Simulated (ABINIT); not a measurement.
CaAlSiH:

```xyz
4
Lattice="4.1433 0.0000 0.0000 -2.0716 3.5882 0.0000 0.0000 0.0000 4.6982" Properties=species:S:1:pos:R:3 pbc="T T T"
Ca    0.0000    0.0000    4.6979
Si    0.0000    2.3921    2.6587
Al    2.0716    1.1961    2.1476
H     2.0716    1.1961    0.3936
```

The cell comes from a database or a generator and needn't be the stable form of this composition.

* Program: ABINIT 10.8.3 (patched build)
* Task: single point
* Functional: PBE
* Potentials or basis: JTH PAW PBE v2.0
* Cutoff: 680 eV
* k mesh: 8 × 8 × 6
* Occupations: fermi-dirac, width 0.05 eV
* Spin: no spin polarisation

On this cell: pressure -0.1 GPa; largest force 0.007 eV/Å; band gap on the k mesh 0.38 eV, indirect (least direct gap 1.24 eV).

The same run follows on a disturbed copy (atoms moved at random, drawn with an rms of 0.05 Å):

```xyz
4
Lattice="4.1433 0.0000 0.0000 -2.0716 3.5882 0.0000 0.0000 0.0000 4.6982" Properties=species:S:1:pos:R:3 pbc="T T T"
Ca   -0.0067   -0.0205    4.6684
Si    0.0100    2.3979    2.6699
Al    2.0392    1.1966    2.1633
H     2.1221    1.1912    0.4455
```

Question: What does the disturbed cell give?

Answer: The energy moves by +4.7 meV/atom; pressure 0.3 GPa; largest force 0.430 eV/Å; band gap on the k mesh 0.29 eV, indirect (least direct gap 1.05 eV).

Forces in eV/Å, atoms in the order of the input:
```
Ca   0.011  0.048  0.130
Si  -0.342 -0.056  0.031
Al   0.426  0.000  0.053
H   -0.095  0.009 -0.214
```

Stress tensor (GPa, compression positive):
```
-0.03 -0.40 -0.12
-0.40  0.25  0.03
-0.12  0.03  0.78
```

A k mesh can miss the band edges.

Of two timed runs behind this (PBE single point; inputs of 4 atoms), the shorter took 68 s of wall time and the longer 6.2 min, on one thread of Arm Neoverse V2. Launch command: `abinit run.abi > log 2>&1`. The hosts were shared with other jobs.
